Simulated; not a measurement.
Ag₂PdO₂ (Immm) under several functionals

Plane-wave DFT with scalar-relativistic PAW potentials. The same structure was relaxed (cell and atoms, symmetry kept) in separate runs at each level. No spin polarisation.

| level | cutoff (eV) | k mesh | V (Å³/atom) | a (Å) | b (Å) | c (Å) | gap (eV) |
| --- | --- | --- | --- | --- | --- | --- | --- |
| PBEsol | 420 | 14×14×14 | 13.296 | 2.978 | 4.497 | 9.927 | 0.00 |
| PBE+D3(BJ) | 420 | 14×14×14 | 13.582 | 2.997 | 4.556 | 9.946 | 0.00 |
| r2SCAN | 500 | 14×14×14 | 13.623 | 3.010 | 4.554 | 9.937 | 0.26 |

Where does PBE (420 eV, k mesh 14×14×14) fall?

V (Å³/atom) 14.261, a (Å) 3.044, b (Å) 4.568, c (Å) 10.257, gap (eV) 0.00. Its volume is the largest of the set. The usual order of volumes, PBEsol < PBE, holds here (13.296, 14.261 Å³/atom). As a rule PBEsol, built on the gradient expansion of slowly varying densities, lies between LDA and PBE; PBE's stronger gradient term for exchange weakens bonds. Adding D3 to PBE changes the volume by -4.8 %; the term is attractive, so it pulls cells in. In ionic crystals its C6 for cations, set by coordination number and not by charge, is often too large, so it can pull in too far. r2SCAN lies 4.5 % under PBE in volume. Each gap belongs to its own cell, so it mixes the functional's effect with that of the volume; gaps are the least found on the k mesh or on a band path.

Spin polarisation was left out, and a magnetic state may lie lower.

Wall times with 5 atoms in the input: r2SCAN cell relaxation, 2.8 min; PBE+D3(BJ) cell relaxation, 5.6 min; PBEsol cell relaxation, 7.4 min; PBE cell relaxation, 20 min. They ran on one thread of various AMD EPYC, Arm Neoverse and Intel Xeon processors (where recorded). This isn't a like-for-like benchmark. Some hosts were shared with other jobs. The program was a development build.
